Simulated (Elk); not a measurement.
A run of Elk 11.2.3 (patched build) is set up as follows.

elk_wannier.in

```
tasks
  550

xctype
  20

rgkmax
  8.0

gmaxvr
  14.0

lmaxapw
  9

lmaxo
  8

nrmtscf
  1.5

nempty
  14

epspot
  1e-06

epsengy
  1e-05

maxscl
  120

stype
  3

swidth
  0.001837466

tshift
  .false.

seedname
  wannier

idxw90
  5-19

projw90
  .true.

lprojw90
  1 0 1 2 -1

num_iter
  1500

dis_num_iter
  600

xlwin
  conv_tol = 1e-9
  conv_window = 4
  num_print_cycles = 50
  dis_froz_max = 2.0
  dis_mix_ratio = 0.7

sppath
  './'

avec
  -3.10104057051 3.10104057051 3.10104057051
  3.10104057051 -3.10104057051 3.10104057051
  3.10104057051 3.10104057051 -3.10104057051

atoms
  1
  'Ti.in'
  1
  0.0000000000 0.0000000000 0.0000000000   0.000 0.000 0.000

ngridk
  8 8 8
```

File Ti.in:

```
 'Ti'                                       : spsymb
 'titanium'                                 : spname
  -22.0000                                  : spzn
   87256.20317                              : spmass
  0.426401E-06    2.4000    49.1981    500    : rminsp, rmt, rmaxsp, nrmt
   9                                        : nstsp
   1   0   1   2.00000  T                   : nsp, lsp, ksp, occsp, spcore
   2   0   1   2.00000  T
   2   1   1   2.00000  T
   2   1   2   4.00000  T
   3   0   1   2.00000  F
   3   1   1   2.00000  F
   3   1   2   4.00000  F
   3   2   2   2.00000  F
   4   0   1   2.00000  F
   1                                        : apword
    0.1500   0  F                           : apwe0, apwdm, apwve
   0                                        : nlx
   5                                        : nlorb
   0   2                                    : lorbl, lorbord
    0.1500   0  F                           : lorbe0, lorbdm, lorbve
    0.1500   1  F
   1   2                                    : lorbl, lorbord
    0.1500   0  F                           : lorbe0, lorbdm, lorbve
    0.1500   1  F
   2   2                                    : lorbl, lorbord
    0.1500   0  F                           : lorbe0, lorbdm, lorbve
    0.1500   1  F
   0   2                                    : lorbl, lorbord
    0.1500   0  F                           : lorbe0, lorbdm, lorbve
   -2.2872   0  T
   1   2                                    : lorbl, lorbord
    0.1500   0  F                           : lorbe0, lorbdm, lorbve
   -1.4164   0  T
```

The input elk_ground_state.in:

```
tasks
  0

xctype
  20

rgkmax
  8.0

gmaxvr
  14.0

lmaxapw
  9

lmaxo
  8

nrmtscf
  1.5

nempty
  14

epspot
  1e-06

epsengy
  1e-05

maxscl
  120

stype
  3

swidth
  0.001837466

tshift
  .false.

sppath
  './'

avec
  -3.10104057051 3.10104057051 3.10104057051
  3.10104057051 -3.10104057051 3.10104057051
  3.10104057051 3.10104057051 -3.10104057051

atoms
  1
  'Ti.in'
  1
  0.0000000000 0.0000000000 0.0000000000   0.000 0.000 0.000

ngridk
  8 8 8
```

Contents of wannier.win:

```
length_unit = bohr
num_wann =         9
num_bands =       15
num_iter =     1500
dis_num_iter =      600

trial_step =   0.1000000000E-02

begin unit_cell_cart
bohr
  -3.101040571       3.101040571       3.101040571    
   3.101040571      -3.101040571       3.101040571    
   3.101040571       3.101040571      -3.101040571    
end unit_cell_cart

begin atoms_frac
 Ti   0.000000000       0.000000000       0.000000000    
end atoms_frac

begin projections
 Ti:l=0;l=1;l=2
end projections

mp_grid =      8     8     8

begin kpoints
   0.000000000       0.000000000       0.000000000    
  0.1250000000       0.000000000       0.000000000    
  0.2500000000       0.000000000       0.000000000    
  0.3750000000       0.000000000       0.000000000    
  0.5000000000       0.000000000       0.000000000    
  0.1250000000      0.1250000000       0.000000000    
[... 504 lines left out ...]
  0.7500000000       0.000000000       0.000000000    
  0.6250000000       0.000000000       0.000000000    
end kpoints

  conv_tol = 1e-9
  conv_window = 4
  num_print_cycles = 50
  dis_froz_max = 2.0
  dis_mix_ratio = 0.7
```

Potentials or basis: APW+lo.

Run with:

```bash
$ export OMP_NUM_THREADS=4; cp elk_ground_state.in elk.in; elk; cp elk_wannier.in elk.in; elk; wannier90.x wannier
```

(1) Predict the total Wannier spread.

(2) What does it give for the density of states at the Fermi level?

## Answers

(1) 10.25 Å² over 9 functions.

(2) 2.35 states/eV per cell.

Time and hardware: the Elk run behind this needed 5 min (wall time) on 4 threads of Arm Neoverse N1. The host was shared with other jobs, which can slow a run.
